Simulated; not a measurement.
Input and command of a calculation (plane waves; scalar-relativistic PAW potentials unless the input names others):

```yaml
crystal:
  lattice:
    - [0.0, -2.72525, -2.72525]
    - [0.0, 2.72525, -2.72525]
    - [5.4505, 0.0, 0.0]
  atoms:
    - { symbol: Ga, position: [0.5220163288, 0.4779836712, 0.5] }
    - { symbol: Ga, position: [-0.0220163288, 0.0220163288, 0.0] }
    - { symbol: P, position: [0.0161965221, 0.5161965221, 0.25] }
    - { symbol: P, position: [0.4838034779, -0.0161965221, 0.75] }
basis:
  ecutwfc: 420
kpoints:
  mp_grid: { grid: [8, 8, 6] }
hamiltonian:
  xc: lda
scf:
  occupations: { method: gaussian, width: 0.05 }
  max_iter: 80
output:
  forces: true
  eigenvalues: true
  stress: true
magnetization:
  spin_polarized: 2.5
```

```bash
dft run input.yaml --threads 2 --pin off --max-ram 5120MiB --backend cpu --events-out ev --progress --plain --runs-dir out
```

**Question.** What is wrong with this input?

**Answer.** The program refuses it, because of a value of the wrong type (magnetization.spin_polarized: not typed → 2.5). Without that key it is accepted.

Abridged log:
```
Error: YAML parse error: error: line 25 column 19: invalid boolean (strict mode expects true/false)
  --> <input>:25:19
   |
23 |   stress: true
24 | magnetization:
25 |   spin_polarized: 2.5
   |                   ^ invalid boolean (strict mode expects true/false)
```